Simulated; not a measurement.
The system is TiNCl.

```xyz
6
Lattice="3.2580 0.0000 0.0000 0.0000 3.9370 0.0000 0.0000 0.0000 7.8030" Properties=species:S:1:pos:R:3 pbc="T T T"
Ti    1.6290    0.0000    7.0227
Ti    0.0000    1.9685    0.7803
Cl    0.0000    0.0000    5.2280
Cl    1.6290    1.9685    2.5750
N     0.0000    0.0000    0.3901
N     1.6290    1.9685    7.4128
```

Base run:

- Program: an electronic-structure code
- Functional: r2SCAN
- Potentials or basis: all-electron LAPW, scalar-relativistic
- Cutoff: 343 eV
- Density cutoff: 1370 eV
- Basis error allowed: 0.002 eV/atom
- k mesh: 8 × 7 × 4
- Occupations: fermi-dirac, width 0.05 eV
- Spin: no spin polarisation

Its results: band gap on the k mesh 0.89 eV, direct; pressure 0.5 GPa; largest force 0.555 eV/Å.

Q: The run is repeated on the same cell with these changes: functional from r2SCAN to LDA. What comes out?

A: Band gap on the k mesh 0.53 eV, direct; pressure -5.1 GPa; largest force 0.793 eV/Å.

r2SCAN gives the wider gap, since meta-GGAs in the generalised Kohn-Sham scheme recover part of the derivative discontinuity.

Not every run made on this cell is shown here.

Wall times with 6 atoms in the input: r2SCAN band structure, 26 s; LDA band structure, 28 s. They ran on 4 threads of Intel Xeon Platinum 8488C (Sapphire Rapids). This isn't a like-for-like benchmark. The hosts were shared with other jobs. The program was a development build.
